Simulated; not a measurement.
# Ag2HgI4: the cell at several levels of theory

How does the equilibrium cell of the known phase of Ag2HgI4 (I-4) with 7 atoms a cell depend on the functional? It is relaxed with PBE and r2SCAN.

Code: an electronic-structure code. PAW datasets, plane waves, zero pressure. Calculated at 0 K for a non-magnetic cell.

## 1. The cell

Space group I-4 (No. 82), tetragonal; a = 6.317 Å, c = 12.633 Å in the conventional setting, 36.01 Å³ an atom. Around Ag lie 4 I at 2.77 Å; around Hg lie 4 I at 2.77 Å; around I lie 2 Ag at 2.77 Å and 1 Hg at 2.77 Å.

Structure file:

```
Ag Hg I
1.0
    -3.15850    3.15850    6.31650
     3.15850   -3.15850    6.31650
     3.15850    3.15850   -6.31650
Ag Hg I
2 1 4
Direct
  0.50000 0.50000 0.00000
  0.75000 0.25000 0.50000
  0.00000 0.00000 0.00000
  0.37000 0.39000 0.50000
  0.61000 0.11000 0.98000
  0.89000 0.87000 0.50000
  0.13000 0.63000 0.02000
```

## 2. PBE: cell and atoms

input.yaml

```yaml
crystal:
  lattice:
    - [-3.1585, 3.1585, 6.3165]
    - [3.1585, -3.1585, 6.3165]
    - [3.1585, 3.1585, -6.3165]
  atoms:
    - { symbol: Ag, position: [0.5, 0.5, 0.0] }
    - { symbol: Ag, position: [0.75, 0.25, 0.5] }
    - { symbol: Hg, position: [0.0, 0.0, 0.0] }
    - { symbol: I, position: [0.37, 0.39, 0.5] }
    - { symbol: I, position: [0.61, 0.11, 0.98] }
    - { symbol: I, position: [0.89, 0.87, 0.5] }
    - { symbol: I, position: [0.13, 0.63, 0.02] }
kpoints:
  mp_grid: { grid: [6, 6, 6] }
hamiltonian:
  xc: pbe
scf:
  occupations: { method: fermi_dirac, width: 0.02 }
relax:
  f_tol: 0.005
  cell: {}
```

Command:

```console
$ dft run input.yaml --threads 2 --pin off --max-ram 18432MiB --backend cpu --events-out ev --progress --plain --runs-dir out
```

Output, shortened:

```text
[...]
Pseudopotentials: kind: paw
Pseudopotential: Ag, paw, valence charge 19, recommended cutoff 420 eV (normal), Ag.paw
Pseudopotential: Hg, paw, valence charge 20, recommended cutoff 420 eV (normal), Hg.paw
Pseudopotential: I, paw, valence charge 17, recommended cutoff 420 eV (normal), I.paw
Functional definition: PBE
[...]
Crystal: 7 atoms, lattice volume = 252.057 Å³
Basis set: ecut = 420 eV, 4941 PW (Γ), exchange–correlation on 108×108×108 points (8 copies of the dense FFT grid, shifted against one another)
Bands: 76, of which v1, the nominal top of the filled ones, is band 63 counted from 1 (62 counted from 0)
Symmetry: 4 space group operations
Space group: I-4 (ITA 82), of the structure as read, at distance tolerance 6.3e-5 Å
k-points: 36 of 216 (time reversal used)
[...]
SCF iter   1: F=—  HF=-59048.018765 eV  |F-HF|=—  |Δ(HF+E_count)|=         —  Δρ=8.42e-4  dr2=3.00e-3  ethr=1.77e-3  ⟨swp⟩=7.3  Hψ=11494  notcnv=0  defer=35
[...]
relax step   1: F+E_penalty+E_count = -59048.02162873 eV  Δ(F+E_penalty+E_count) = +0.000e0 eV  max|allowed force component| = 3.187e-1 eV/Å  Δτ_max = 0.0000 Å  P = +3.221 GPa  Ω = 252.057 Å³  (7 SCF iters, dr2 threshold 1.00e-7 eV, accepted)
[...]
  atom   1  Ag     0.00000000     0.00000000     0.00000000
  atom   2  Ag     0.00000000     0.00000000     0.00000000
  atom   3  Hg     0.00000000     0.00000000     0.00000000
  atom   4  I     -0.00116191    -0.00272983    -0.00209457
  atom   5  I     -0.00272983     0.00116191     0.00209457
  atom   6  I      0.00116191     0.00272983    -0.00209457
  atom   7  I      0.00272983    -0.00116191     0.00209457
[...]
--- Stress (GPa, compression-positive) ---
       -0.021457      -0.000000       0.000000
        0.000000      -0.021457       0.000000
        0.000000       0.000000      -0.007918
  P = ⅓ Tr σ = -0.0169 GPa (-0.169 kbar)
--- Relaxed structure (6 steps of the walk, 6 accepted, 1 SCFs on fresh bases) ---
  F+E_penalty+E_count = -59048.26707297 eV   max|allowed force component| = 2.730e-3 eV/Å   (the final SCF, on the basis selected at the relaxed cell)
  cell:  # Å, volume = 280.6035 Å³
    - [-3.2652960664306625, 3.2652960664306625, 6.57942631731227]
    - [3.2652960664306625, -3.2652960664306625, 6.57942631731227]
    - [3.2652960664306625, 3.2652960664306625, -6.57942631731227]
  atoms:
    - { symbol: Ag, position: [0.5, 0.5, -2.0534596428155482e-19] }
    - { symbol: Ag, position: [0.75, 0.25, 0.5] }
    - { symbol: Hg, position: [1.225994576981509e-21, -2.0534591575997737e-19, -2.0534596428155352e-19] }
    - { symbol: I, position: [0.37167471297873333, 0.3883024550078876, 0.5008902175609041] }
    - { symbol: I, position: [0.6116975449921125, 0.1125877625530165, 0.9833722579708457] }
    - { symbol: I, position: [0.8874122374469835, 0.8707844954178292, 0.4991097824390959] }
    - { symbol: I, position: [0.1292155045821707, 0.6283252870212666, 0.016627742029154263] }
```

Wall time 2.2 min (2 threads of AMD EPYC 7R13 (Zen 3), shared host); peak memory 1.1 GiB.

The steps:

```csv
step,energy change (meV/atom),largest force (eV/Å),pressure (GPa),volume (Å³/atom)
1,0.0,0.3187,3.22,36.008
2,-24.1,0.2435,-0.87,40.144
3,-34.3,0.0447,-0.16,40.136
4,-34.5,0.0064,0.02,40.045
5,-34.5,0.0010,0.00,40.063
6,-34.6,0.0027,0.00,40.086
7,-35.1,0.0027,-0.02,40.086
```

Step 7 solves the same cell on a plane-wave basis chosen anew, so the energy can jump there without a move.

The table lists every geometry solved, with passes on a fresh basis, whose energies don't compare exactly with the rows above.

```
                       before   after    change
                a (Å)   6.317   6.531   +3.38 %
                c (Å)  12.633  13.159   +4.16 %
     volume (Å³/atom)  36.008  40.086  +11.33 %
shortest distance (Å)   2.774   2.864   +3.27 %
          space group     I-4     I-4      same
```

(Continued in part 2 of 2.)
